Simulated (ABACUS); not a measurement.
# FeCo (Wairauite) (Pm-3m) in ABACUS: equation of state, part 2 of 2

ABACUS 3.10.1.

### Step 5. Equation of state, PBE, collinear spin, ferromagnetic start, 11.66 Å³/atom

File INPUT:

```
INPUT_PARAMETERS
suffix              FeCo
calculation         scf
basis_type          pw
pseudo_dir          ./
symmetry            1
dft_functional      pbe
ecutwfc             97
pseudo_rcut         10
nspin               2
nbands              24
ks_solver           dav
smearing_method     fd
smearing_sigma      0.00367493
scf_thr             1e-08
scf_nmax            100
mixing_type         broyden
mixing_beta         0.4
cal_force           1
cal_stress          1
kpar                4
```

File STRU:

```
ATOMIC_SPECIES
Co 58.9332 Co.upf
Fe 55.8450 Fe.upf

LATTICE_CONSTANT
1.8897261246

LATTICE_VECTORS
2.8570000000 0.0000000000 0.0000000000
0.0000000000 2.8570000000 0.0000000000
0.0000000000 0.0000000000 2.8570000000

ATOMIC_POSITIONS
Direct

Co
0.0
1
0.0000000000 0.0000000000 0.0000000000 1 1 1 mag 2

Fe
0.0
1
0.5000000000 0.5000000000 0.5000000000 1 1 1 mag 3
```

File KPT:

```
K_POINTS
0
Gamma
9 9 9 0 0 0
```

Potentials or basis: PseudoDojo NC SR 0.4.1 PBE standard, plane waves.

Launch:

```
$ OMP_NUM_THREADS=1 mpirun -np 4 abacus > log
```

running log:

```text
ABACUS v3.10.1

               Atomic-orbital Based Ab-initio Computation at UStc

 ------------------------------------------------------------------------------------

 READING GENERAL INFORMATION
                           global_out_dir = OUT.FeCo/
                           global_in_card = INPUT
                               pseudo_dir = ./
                              orbital_dir =
                                    DSIZE = 4
                                    GSIZE = 1

 READING UNITCELL INFORMATION
                                    ntype = 2
                  lattice constant (Bohr) = 1.88973
              lattice constant (Angstrom) = 1

 READING ATOM TYPE 1
                               atom label = Co
                      L=0, number of zeta = 1
                      L=1, number of zeta = 1
                      L=2, number of zeta = 1
             number of atom for this type = 1
               magnetization of element 1 = 2

 READING ATOM TYPE 2
                               atom label = Fe
                      L=0, number of zeta = 1
                      L=1, number of zeta = 1
                      L=2, number of zeta = 1
             number of atom for this type = 1
               magnetization of element 2 = 3

                        TOTAL ATOM NUMBER = 2
DIRECT COORDINATES
    atom                   x                   y                   z     mag                  vx                  vy                  vz
taud_Co1            0.0000000000        0.0000000000        0.0000000000  2.0000        0.0000000000        0.0000000000        0.0000000000
taud_Fe1            0.5000000000        0.5000000000        0.5000000000  3.0000        0.0000000000        0.0000000000        0.0000000000

                          Volume (Bohr^3) = 157.372
                             Volume (A^3) = 23.3201

 Lattice vectors: (Cartesian coordinate: in unit of a_0)
               +2.857                  +0                  +0
                   +0              +2.857                  +0
                   +0                  +0              +2.857
[... 229 lines left out ...]
                                 init_chg = atomic

 PW ALGORITHM --------------- ION=   1  ELEC=   1--------------------------------
 Notice: Threshold on eigenvalues was too large.
 hsover_error=0.33 > DRHO=0.156126
 Origin diag ethr = 0.01
 New diag ethr = 0.000473109
          total magnetism (Bohr mag/cell) = 4.56339
       absolute magnetism (Bohr mag/cell) = 4.60022
                        nelec for spin up = 18.7817
                      nelec for spin down = 14.2183

 Density error is 0.156205355773
                          Error Threshold = 0.000473108693766
----------------------------------------------------------
     Energy           Rydberg                 eV
----------------------------------------------------------
 E_KohnSham     -556.6985529041      -7574.2723878497
 E_Harris       -557.9377231689      -7591.1321642441
 E_Fermi        1.3646274845         18.5667094360
----------------------------------------------------------
[... 167 lines left out ...]
 Density error is 2.10965808409e-10
                          Error Threshold = 3.62981391391e-11
----------------------------------------------------------
     Energy           Rydberg                 eV
----------------------------------------------------------
 E_KohnSham     -556.7656886361      -7575.1858163448
 E_KS(sigma->0) -556.7653203376      -7575.1808053870
 E_Harris       -556.7657919223      -7575.1872216257
 E_band         -35.4584219619       -482.4365807703
 E_one_elec     -238.0780902347      -3239.2185961505
 E_Hartree      140.1962588043       1907.4679580206
 E_xc           -91.6670511684       -1247.1942147472
 E_Ewald        -367.2160694403      -4996.2309415522
 E_entropy(-TS) -0.0007365969        -0.0100219156
 E_descf        0.0000000000         0.0000000000
 E_exx          0.0000000000         0.0000000000
 E_Fermi        1.3521230203         18.3965774729
----------------------------------------------------------

 charge density convergence is achieved
 final etot is -7575.1858163 eV
 EFERMI = 18.396577473 eV

 STATE ENERGY(eV) AND OCCUPATIONS    NSPIN == 2
SPIN UP :
 1/9 kpoint (Cartesian) = 0.0000 0.0000 0.0000 (2517 pws)
       1       -77.9842     0.00137174
       2       -70.6715     0.00137174
       3       -41.2966     0.00137174
       4       -41.2966     0.00137174
       5       -41.2966     0.00137174
       6       -36.7762     0.00137174
[... 146 lines left out ...]
      23        33.3809        0.00000
      24        34.7934        0.00000

[... levels at 12 further k points ...]

------------------------------------------------------------------------------------------
 TOTAL-FORCE (eV/Angstrom)
------------------------------------------------------------------------------------------
                       Co1         0.0000000000         0.0000000000         0.0000000000
                       Fe1         0.0000000000         0.0000000000         0.0000000000
------------------------------------------------------------------------------------------

----------------------------------------------------------------
 TOTAL-STRESS (KBAR)
----------------------------------------------------------------
       -14.5670121651        -0.0000000000         0.0000000000
        -0.0000000000       -14.5670121651        -0.0000000000
         0.0000000000        -0.0000000000       -14.5670121651
----------------------------------------------------------------
 TOTAL-PRESSURE: -14.567012 KBAR

 --------------------------------------------
 !FINAL_ETOT_IS -7575.1858163447896004 eV
 --------------------------------------------
```

Run time: 19 s. Hardware: 4 MPI ranks of Intel Xeon Platinum 8488C (Sapphire Rapids), shared host; peak memory 0.4 GiB.

Results:

```yaml
Free_energy: -7575.1858 eV
Pressure: -1.5 GPa
Band_gap_on_the_k_mesh: none (metal or under the smearing width)
Net_moment: 4.61 μB per cell
Absolute_moment: 4.93 μB per cell
```

### Step 6. Equation of state, PBE, collinear spin, ferromagnetic start, 11.89 Å³/atom (volume scaled by 1.02)

INPUT is that of step 5.

Changes to STRU since step 5:

```diff
@@ -8,5 +8,5 @@
 LATTICE_VECTORS
-2.8570000000 0.0000000000 0.0000000000
-0.0000000000 2.8570000000 0.0000000000
-0.0000000000 0.0000000000 2.8570000000
+2.8759210812 0.0000000000 0.0000000000
+0.0000000000 2.8759210812 0.0000000000
+0.0000000000 0.0000000000 2.8759210812
```

KPT is that of step 5.

Potentials or basis: PseudoDojo NC SR 0.4.1 PBE standard, plane waves.

Launch:

```
$ OMP_NUM_THREADS=1 mpirun -np 4 abacus > log
```

Run time: 19 s. Hardware: 4 MPI ranks of Intel Xeon Platinum 8488C (Sapphire Rapids), shared host; peak memory 0.44 GiB.

It converged, with:

```
Free energy            : -7575.1767 eV
Pressure               : -4.8 GPa
Band gap on the k mesh : none (metal or under the smearing width)
Net moment             : 4.64 μB per cell
Absolute moment        : 4.97 μB per cell
```

### Step 7. Equation of state, PBE, collinear spin, ferromagnetic start, 12.13 Å³/atom (volume scaled by 1.04)

INPUT is that of step 6.

Changes to STRU since step 6:

```diff
@@ -8,5 +8,5 @@
 LATTICE_VECTORS
-2.8759210812 0.0000000000 0.0000000000
-0.0000000000 2.8759210812 0.0000000000
-0.0000000000 0.0000000000 2.8759210812
+2.8945964167 0.0000000000 0.0000000000
+0.0000000000 2.8945964167 0.0000000000
+0.0000000000 0.0000000000 2.8945964167
```

KPT is that of step 6.

Launch:

```
$ OMP_NUM_THREADS=1 mpirun -np 4 abacus > log
```

Wall time 20 s (4 MPI ranks of Intel Xeon Platinum 8488C (Sapphire Rapids), shared host); peak memory 0.44 GiB.

The run converged. Its results:

```
Free energy            : -7575.1582 eV
Pressure               : -7.9 GPa
Band gap on the k mesh : none (metal or under the smearing width)
Net moment             : 4.67 μB per cell
Absolute moment        : 5.01 μB per cell
```

### Step 8. Equation of state, PBE, collinear spin, ferromagnetic start, 12.36 Å³/atom (volume scaled by 1.06)

INPUT is that of step 7.

Changes to STRU since step 7:

```diff
@@ -8,5 +8,5 @@
 LATTICE_VECTORS
-2.8945964167 0.0000000000 0.0000000000
-0.0000000000 2.8945964167 0.0000000000
-0.0000000000 0.0000000000 2.8945964167
+2.9130338337 0.0000000000 0.0000000000
+0.0000000000 2.9130338337 0.0000000000
+0.0000000000 0.0000000000 2.9130338337
```

KPT is that of step 7.

Launch:

```
$ OMP_NUM_THREADS=1 mpirun -np 4 abacus > log
```

Wall time 20 s (4 MPI ranks of Intel Xeon Platinum 8488C (Sapphire Rapids), shared host); peak memory 0.44 GiB.

Results (log left out):

```yaml
Free_energy: -7575.1314 eV
Pressure: -10.6 GPa
Band_gap_on_the_k_mesh: none (metal or under the smearing width)
Net_moment: 4.69 μB per cell
Absolute_moment: 5.04 μB per cell
```

### Step 9. Equation of state, PBE, collinear spin, ferromagnetic start

Potentials or basis: PseudoDojo NC SR 0.4.1 PBE standard, plane waves.

This step only gathers the single runs of the series.

What came out:

| Quantity | Value |
| --- | --- |
| Equilibrium volume | 11.57 Å³/atom |
| Bulk modulus | 182 GPa |
| Pressure derivative of the bulk modulus | 3.8 |

Energy against volume, from the lowest point:
| volume (Å³/atom) | energy (meV/atom) |
| --- | --- |
| 10.960 | 19.40 |
| 11.194 | 6.91 |
| 11.427 | 0.62 |
| 11.660 | 0.00 |
| 11.893 | 4.55 |
| 12.126 | 13.79 |
| 12.360 | 27.22 |
